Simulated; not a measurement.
## NaH with Ba replacing Na, one structure, two calculations

Cell: a supercell of NaH (rock salt type, Fm-3m) built from a computed structure from the Materials Project (it need not be an observed phase), with the ions relaxed around the defect (PBE).

```
Ba Na H
1.0
     0.00000    7.15926    7.15926
     7.15926    0.00000    7.15926
     7.15926    7.15926    0.00000
Ba Na H
1 26 27
Direct
  0.00000 0.00000 0.00000
  0.00000 0.00000 0.34568
  0.00000 0.00000 0.65432
  0.00000 0.34568 0.00000
  0.99597 0.33468 0.33468
  0.00000 0.34568 0.65432
  0.00000 0.65432 0.00000
  0.00000 0.65432 0.34568
  0.00403 0.66532 0.66532
  0.34568 0.00000 0.00000
  0.33468 0.99597 0.33468
  0.34568 0.00000 0.65432
  0.33468 0.33468 0.99597
  0.33468 0.33468 0.33468
  0.33554 0.33554 0.66446
  0.34568 0.65432 0.00000
  0.33554 0.66446 0.33554
  0.33554 0.66446 0.66446
  0.65432 0.00000 0.00000
  0.65432 0.00000 0.34568
  0.66532 0.00403 0.66532
  0.65432 0.34568 0.00000
  0.66446 0.33554 0.33554
  0.66446 0.33554 0.66446
  0.66532 0.66532 0.00403
  0.66446 0.66446 0.33554
  0.66532 0.66532 0.66532
  0.16440 0.16440 0.16440
  0.16440 0.16440 0.50680
  0.17701 0.17701 0.82299
  0.16440 0.50680 0.16440
  0.16730 0.50000 0.50000
  0.16730 0.50000 0.83270
  0.17701 0.82299 0.17701
  0.16730 0.83270 0.50000
  0.17701 0.82299 0.82299
  0.50680 0.16440 0.16440
  0.50000 0.16730 0.50000
  0.50000 0.16730 0.83270
  0.50000 0.50000 0.16730
  0.50000 0.50000 0.50000
  0.50000 0.50000 0.83270
  0.50000 0.83270 0.16730
  0.50000 0.83270 0.50000
  0.49320 0.83560 0.83560
  0.82299 0.17701 0.17701
  0.83270 0.16730 0.50000
  0.82299 0.17701 0.82299
  0.83270 0.50000 0.16730
  0.83270 0.50000 0.50000
  0.83560 0.49320 0.83560
  0.82299 0.82299 0.17701
  0.83560 0.83560 0.49320
  0.83560 0.83560 0.83560
```

Atoms are numbered from 1 in the order listed; like atoms form one site, named after its first atom.

First run. Computed with an electronic-structure code: DFT, PBE, plane waves and PAW, scalar-relativistic, 420 eV cutoff, Γ-centred 3×3×3 k-points, Fermi–Dirac smearing 0.01 eV, cell charge +1.

```json
{"site": "Ba", "atom": "1", "V_zz (10²¹ V/m²)": "0.00", "η": "–"}
{"site": "Na2", "atom": "2", "V_zz (10²¹ V/m²)": "0.49", "η": "0.11"}
{"site": "Na15", "atom": "15", "V_zz (10²¹ V/m²)": "-0.23", "η": "0.00"}
{"site": "H28", "atom": "28", "V_zz (10²¹ V/m²)": "-0.022", "η": "0.00"}
{"site": "H30", "atom": "30", "V_zz (10²¹ V/m²)": "0.16", "η": "0.00"}
{"site": "H32", "atom": "32", "V_zz (10²¹ V/m²)": "0.020", "η": "0.10"}
```

Second run. The same atoms and settings, except that the functional is r2SCAN and the cutoff is 500 eV.

Question: Given the first result, estimate the second.

Answer: 

| site | atom | V_zz | η | change of V_zz |
| --- | --- | --- | --- | --- |
| Ba | 1 | 0.00 | – | 0.00 |
| Na2 | 2 | 0.52 | 0.08 | +0.03 |
| Na15 | 15 | -0.24 | 0.00 | -0.01 |
| H28 | 28 | -0.025 | 0.00 | 0.00 |
| H30 | 30 | 0.16 | 0.00 | 0.00 |
| H32 | 32 | 0.022 | 0.07 | 0.00 |

The largest change of V_zz is on Na2, from 0.49 to 0.52. Other sites with |V_zz| of 0.02 or less aren't listed.

The defect repeats with the cell of 54 atoms, so it feels its images: sites between two images don't show the values beside a lone defect, and zeros or small values of η there can come from the images' arrangement. The relaxation keeps the site symmetry m-3m of the start, so the impurity can't leave its site; a start off the site could end lower. A uniform background compensates the cell's charge. Without spin–orbit coupling (the program notes it for Ba) the gradients can shift by some per cent, and by up to a factor of two, as the program warns.

Cost: of two timed runs behind this (inputs of 54 atoms), the shorter took 2.3 min of wall time and the longer 2.7 min, on one thread of Arm Neoverse V2. Launch command: `dft run input.yaml --threads 1 --pin off --max-ram 3072MiB --backend cpu --events-out ev --progress --plain --runs-dir out`. The hosts were shared, so the times are rough. The program was a development build.
